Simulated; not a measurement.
The system is WO3.

```
W O
1.0
     7.29800    0.00000    0.00000
    -3.64900    6.32025    0.00000
     0.00000    0.00000    3.89900
W O
3 9
Direct
  0.00000 0.50000 0.00000
  0.50000 0.50000 0.00000
  0.50000 0.00000 0.00000
  0.42400 0.21200 0.00000
  0.21200 0.78800 0.00000
  0.78800 0.57600 0.00000
  0.57600 0.78800 0.00000
  0.78800 0.21200 0.00000
  0.21200 0.42400 0.00000
  0.00000 0.50000 0.50000
  0.50000 0.50000 0.50000
  0.50000 0.00000 0.50000
```

```yaml
Program: an electronic-structure code
Task: relaxation of cell and atoms
Functional: BLYP
Dispersion: D4
Potentials_or_basis: built-in PAW
Cutoff: "420 eV (not typed: the program's choice for these potentials)"
k_mesh: 4 × 4 × 7
Occupations: fermi-dirac, width 0.05 eV
Spin: no spin polarisation
```

At the start: volume 14.99 Å³/atom.

Task: Where does the relaxation end?

Result: It ends after 7 steps and the volume is 15.32 Å³/atom (+2.2 %); space group P6/mmm (No. 191, to 0.05 Å).

The path:
```tsv
step	energy change (eV)	largest force (eV/Å)	volume (Å³)
1	0.0000	0.2014	179.84
2	-0.2797	0.0851	184.00
3	-0.2849	0.0058	183.50
4	-0.2847	0.0001	183.57
5	-0.3080	0.0003	183.57
6	-0.3073	0.0002	183.78
7	-0.3081	0.0002	183.78
```

Final structure:
```
W O
1.0
     7.44632    0.00000    0.00000
    -3.72316    6.44870    0.00000
     0.00000    0.00000    3.82726
W O
3 9
Direct
  0.00000 0.50000 0.00000
  0.50000 0.50000 0.00000
  0.50000 0.00000 0.00000
  0.42781 0.21391 0.00000
  0.21391 0.78609 0.00000
  0.78609 0.57219 0.00000
  0.57219 0.78609 0.00000
  0.78609 0.21391 0.00000
  0.21391 0.42781 0.00000
  0.00000 0.50000 0.50000
  0.50000 0.50000 0.50000
  0.50000 0.00000 0.50000
```

Caveat: the plane-wave basis is chosen anew once the cell has moved, so the energies of steps on either side of that aren't comparable; the pressure holds a Pulay correction of +0.7 GPa for the finite cutoff; the PAW data sets come from PBE, with cores solved anew for the run's functional, which leaves a small shift of forces and pressure.

Timing: the BLYP+D4 cell relaxation behind this (12 atoms in its input) took 22 s of wall time on 4 threads of Arm Neoverse V2, with a peak memory of 0.63 GiB. Launch command: `dft run input.yaml --threads 4 --pin off --max-ram 11264MiB --backend cpu --events-out ev --progress --plain --runs-dir out`. The host was shared, and the program was a development build.
